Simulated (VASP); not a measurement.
SnPd3:

```xyz
4
Lattice="4.0070 0.0000 0.0000 0.0000 4.0070 0.0000 0.0000 0.0000 4.0070" Properties=species:S:1:pos:R:3 pbc="T T T"
Sn    0.0000    0.0000    0.0000
Pd    0.0000    2.0035    2.0035
Pd    2.0035    2.0035    0.0000
Pd    2.0035    0.0000    2.0035
```

The cell comes from a database or a generator and needn't be the stable form of this composition.

* Program: VASP 6.6.1
* Task: relaxation of cell and atoms
* Functional: PBE
* Potentials or basis: VASP PAW PBE potentials, release 64 (Sn_d, Pd)
* Cutoff: 600 eV
* k mesh: 4 × 4 × 4
* Occupations: gaussian, width 0.1 eV
* Spin: no spin polarisation

At the start: pressure 3.6 GPa; volume 16.08 Å³/atom.

Question: How do energy, volume and symmetry change on relaxing?

Answer: Over 3 steps the energy falls by 4.0 meV/atom and the volume is 16.45 Å³/atom (+2.3 %); space group Pm-3m (No. 221, to 0.05 Å).

The path:
| step | energy change (eV) | largest force (eV/Å) | pressure (GPa) | volume (Å³) |
| --- | --- | --- | --- | --- |
| 1 | 0.0000 | 0.0000 | 3.60 | 64.34 |
| 2 | 0.0099 | 0.0000 | -4.04 | 67.76 |
| 3 | -0.0159 | 0.0000 | -0.02 | 65.80 |

Final structure:
```yaml
crystal:
  lattice:
    - [4.03716, 0.00000, 0.00000]
    - [0.00000, 4.03716, 0.00000]
    - [0.00000, 0.00000, 4.03716]
  atoms:
    - { symbol: Sn, position: [0.00000, 0.00000, 0.00000] }
    - { symbol: Pd, position: [0.00000, 0.50000, 0.50000] }
    - { symbol: Pd, position: [0.50000, 0.50000, 0.00000] }
    - { symbol: Pd, position: [0.50000, 0.00000, 0.50000] }
```

Caveat: the k mesh is coarse (spacing up to 0.39 Å⁻¹), so the values aren't converged.

Time and hardware: the PBE cell relaxation behind this (4 atoms in its input) took 27 s of wall time on one MPI rank of AMD EPYC 9R45 (Zen 5). Launch command: `mpirun -np 1 vasp_std > vasp.out`. The host was shared with other jobs, which can slow a run.
